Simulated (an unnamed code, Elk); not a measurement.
# Ga by two all-electron programs

```
Ga
1.0
     2.77842    0.00000    0.00000
     0.00000    3.28161    0.00000
    -1.34343    0.00000    3.99027
Ga
2
Direct
  0.86540 0.25000 0.22983
  0.13460 0.75000 0.77017
```

Atom numbers follow the list: Ga1, Ga2.

Conventional cell: a = 2.778 Å, b = 3.282 Å, c = 4.210 Å, α = 90.00°, β = 108.61°, γ = 90.00°. Around Ga (atom 1) lie 8 Ga at 2.71 to 2.84 Å.

Structure from Materials Project entry mp-10021 (possibly hypothetical), not relaxed further.

Methods: DFT, PBE, all-electron LAPW, scalar-relativistic (unnamed code); DFT, PBE, all-electron APW+lo, Dirac cores, scalar-relativistic bands (Elk 11.2.3 with local patches).

For LAPW: a Γ-centred 15×12×10 k mesh, Fermi–Dirac smearing of 0.05 eV, basis error target 1 meV/atom, no spin polarisation. Elk uses a Γ-centred 11×9×7 k mesh, Fermi–Dirac smearing of 0.0272 eV, R·Kmax = 8 on the mean sphere radius, lmax = 10.

Levels are in eV from the Fermi level of each run, named by the unnamed code's filling and matched by band index.

```csv
quantity,unnamed code,Elk,difference
"third level below zero at E (-0.500, 0.500, 0.500)",-2.857,-2.843,+0.014
"highest filled level at E (-0.500, 0.500, 0.500)",-1.759,-1.747,+0.012
"lowest empty level at E (-0.500, 0.500, 0.500)",1.912,1.924,+0.012
"third level below zero at C2 (-0.500, 0.500, 0.000)",-2.960,-2.946,+0.014
"highest filled level at C2 (-0.500, 0.500, 0.000)",-1.771,-1.759,+0.012
"lowest empty level at C2 (-0.500, 0.500, 0.000)",2.133,2.146,+0.013
"third level below zero at A (-0.500, 0.000, 0.500)",-5.318,-5.306,+0.012
"highest filled level at A (-0.500, 0.000, 0.500)",-0.074,-0.060,+0.014
"lowest empty level at A (-0.500, 0.000, 0.500)",6.248,6.270,+0.022
```

Question: How closely do the listed levels (all under 8 eV) agree, and where least?

Answer: On average within 14 meV; the largest difference is 22 meV, for the lowest empty level at A (-0.500, 0.000, 0.500). Mesh, smearing or basis can differ between the runs, so the differences give a measure of numerical error and don't rank the programs.

Wall times with 2 atoms in the input: unnamed code, 98 s on one thread (processor not recorded). Some hosts were shared, and the unnamed code was a development build.
